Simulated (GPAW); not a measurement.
ZrSiS in GPAW: convergence with convergence criteria

Input of the first run (convergence criteria density=0.001 energy=0.01 eigenstates=0.0001); the others differ in this setting and in those tied to it:

The input run.py:

```python
from ase import Atoms
from ase.dft.bandgap import bandgap
from ase.io import write
from ase.units import GPa
from gpaw import GPAW, PW

atoms = Atoms(['Zr', 'Zr', 'S', 'S', 'Si', 'Si'],
              cell=[[3.544, 0.0, 0.0],
                    [0.0, 3.544, 0.0],
                    [0.0, 0.0, 8.055]],
              scaled_positions=[[0.5, 0.0, 0.7275],
                                [0.0, 0.5, 0.2725],
                                [0.5, 0.0, 0.378],
                                [0.0, 0.5, 0.622],
                                [0.5, 0.5, 0.0],
                                [0.0, 0.0, 0.0]],
              pbc=True)

calc = GPAW(mode=PW(600),
            xc='LDA',
            kpts={'size': (5, 5, 2), 'gamma': True},
            occupations={'name': 'fermi-dirac', 'width': 0.05},
            nbands=41,
            convergence={'density': 0.001, 'energy': 0.01, 'eigenstates': 0.0001},
            maxiter=100,
            txt='gpaw.txt')
atoms.calc = calc
energy = atoms.get_potential_energy()
forces = atoms.get_forces()
stress = atoms.get_stress()
calc.write('gs.gpw')
write('result.traj', atoms)
print(f'Energy: {energy:.6f} eV')
print('Forces (eV/A):')
print(forces.round(4))
print('Stress (GPa):', (stress / GPa).round(3))
print('Fermi level:', round(calc.get_fermi_level(), 4), 'eV')
print(f'Gap: {bandgap(calc)[0]:.4f} eV, direct: {bandgap(calc, direct=True)[0]:.4f} eV')
```

Potentials or basis: the program's PAW data sets (release 1.2.1) made for this functional, pw.

Command:

```bash
$ OMP_NUM_THREADS=1 python run.py
```

Hardware: 1 thread of Arm Neoverse V2 (shared host).

```csv
convergence criteria,"energy less the tightest run, at zero smearing (meV/atom)",largest force (eV/Å),SCF cycles,CPU time (s),peak memory (GiB)
density=0.001 energy=0.01 eigenstates=0.0001,0.00,0.228,7,19,0.2
default,0.00,0.214,9,28,0.21
density=1e-05 energy=1e-05,0.00,0.214,10,29,0.21
density=1e-05 forces=0.0001,0.00,0.214,12,33,0.21
density=1e-06 energy=1e-06 eigenstates=1e-10,0.00,0.214,12,35,0.2
```

Against the tightest run, the energy stays within 1 meV/atom from density=0.001 energy=0.01 eigenstates=0.0001 on; the largest force stays within 0.005 eV/Å from default on. The tightest run that finished is the yardstick and may itself not be fully converged.

Caveat, for the tightest run too: the k mesh is coarse (spacing up to 0.39 Å⁻¹), so the values aren't converged.
